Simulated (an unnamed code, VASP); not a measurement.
This is a calculation of TaN for VASP 6.6.1.

Contents of INCAR:

```
PREC = Accurate
ENCUT = 520
EDIFF = 1E-7
ISMEAR = -1
SIGMA = 0.05
LREAL = F
LASPH = T
NELM = 60
ALGO = Normal
ISIF = 2
LWAVE = F
LCHARG = F
GGA = PE
NBANDS = 15
```

Contents of KPOINTS:

```
regular mesh
0
Gamma
  10 10 10
```

POSCAR

```
TaN
1.0
    0.0000000000      2.2113230000      2.2113230000
    2.2113230000      0.0000000000      2.2113230000
    2.2113230000      2.2113230000      0.0000000000
Ta N
1 1
Direct
    0.5135260000      0.4842130000      0.5289790000
   -0.0129020000     -0.0147020000      0.0156950000
```

Potentials or basis: VASP PAW PBE potentials, release 64 (Ta_pv, N).

Command:

```bash
$ cat potpaw_PBE.64/Ta_pv/POTCAR potpaw_PBE.64/N/POTCAR > POTCAR
$ mpirun -np 1 vasp_std > vasp.out
```

Translate it to the unnamed code. Potentials there: unnamed-code PAW.

As run (the cutoff follows the program's own potentials):

Contents of input.yaml:

```yaml
crystal:
  lattice:
    - [0.0, 2.211323, 2.211323]
    - [2.211323, 0.0, 2.211323]
    - [2.211323, 2.211323, 0.0]
  atoms:
    - { symbol: Ta, position: [0.513526, 0.484213, 0.528979] }
    - { symbol: "N", position: [-0.012902, -0.014702, 0.015695] }
hamiltonian:
  xc: pbe
  pseudopotentials: { kind: paw }
kpoints:
  mp_grid: { grid: [10, 10, 10] }
scf:
  occupations: { method: fermi_dirac, width: 0.05 }
output:
  forces: true
  stress: true
  eigenvalues: true
```

Potentials or basis: unnamed-code PAW.

Command:

```console
$ dft run input.yaml --threads 1 --pin off --max-ram 3584MiB --backend cpu --events-out ev --progress --plain --runs-dir out
```

Both were run:

|  | VASP | unnamed code | unnamed code less VASP |
| --- | --- | --- | --- |
| gap on the k mesh at the Fermi level (eV) | none | none | - |
| pressure (GPa) | 1.2 | 0.5 | -0.77 |
| largest component of the traceless stress (GPa) | 1.43 | 1.42 | -0.012 |
| rms of the force components (eV/Å) | 0.473 | 0.473 | -0.0004 |

Atom by atom the forces differ by 0.000 eV/Å (rms over components). A gap of «none» marks a metal or a gap that the smearing closes. The two sets of potentials don't hold the same shells in valence.

Caveats: the pressure holds a Pulay correction of +0.5 GPa for the finite cutoff (unnamed code). The runs have no spin-orbit coupling, so splittings on Ta are missing.

Time and hardware:

- unnamed code: 15 s of wall time on 1 thread of an Intel Xeon at 2.3 GHz, started by `dft run input.yaml --threads 1 --pin off --max-ram 3584MiB --backend cpu --events-out ev --progress --plain --runs-dir out`.

Each time is that of a single run on a host shared with other jobs, which can slow it. A time includes anything else that the run computed. The unnamed code was a development build. These times show the scale of the cost.
